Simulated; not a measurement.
# BiRh at several levels of theory

One geometry, relaxed with PBE, and single points on it; plane waves with PAW potentials, scalar-relativistic unless the row names spin-orbit coupling. No spin polarisation. Meshes are on the primitive cell of 4 atoms. Gaps are the least over mesh and band path; pressure is positive in compression. Smearing is Gaussian, 0.10 eV.

```cif
data_structure
_symmetry_space_group_name_H-M 'P6_3/mmc'
_symmetry_Int_Tables_number 194
_cell_length_a 4.1748
_cell_length_b 4.1748
_cell_length_c 5.7233
_cell_angle_alpha 90.000
_cell_angle_beta 90.000
_cell_angle_gamma 120.000
_cell_volume 86.39
loop_
_atom_site_label
_atom_site_type_symbol
_atom_site_symmetry_multiplicity
_atom_site_Wyckoff_symbol
_atom_site_fract_x
_atom_site_fract_y
_atom_site_fract_z
_atom_site_occupancy
Bi1 Bi 2 c 0.33333 0.66667 0.25000 1
Rh1 Rh 2 a 0.00000 0.00000 0.00000 1
```

```tsv
level	cutoff (eV)	k mesh	gap (eV)	pressure (GPa)	rough cost with bands (core-min)
PBE	420	12×12×8	0	0.0	1.5
```

Task: What do r2SCAN, PBE with spin-orbit coupling, LDA give on the same cell?

Result:
```json
{"level": "r2SCAN", "cutoff (eV)": "500", "k mesh": "12×12×8", "gap (eV)": "0", "pressure (GPa)": "-3.2", "rough cost with bands (core-min)": "2.8"}
{"level": "PBE with spin-orbit coupling", "cutoff (eV)": "420", "k mesh": "12×12×8", "gap (eV)": "0", "pressure (GPa)": "0.2", "rough cost with bands (core-min)": "6"}
{"level": "LDA", "cutoff (eV)": "420", "k mesh": "12×12×8", "gap (eV)": "0", "pressure (GPa)": "-8.3", "rough cost with bands (core-min)": "1.5"}
```

Spin-orbit coupling is left out except in a row that names it, which matters for the bands of heavy elements.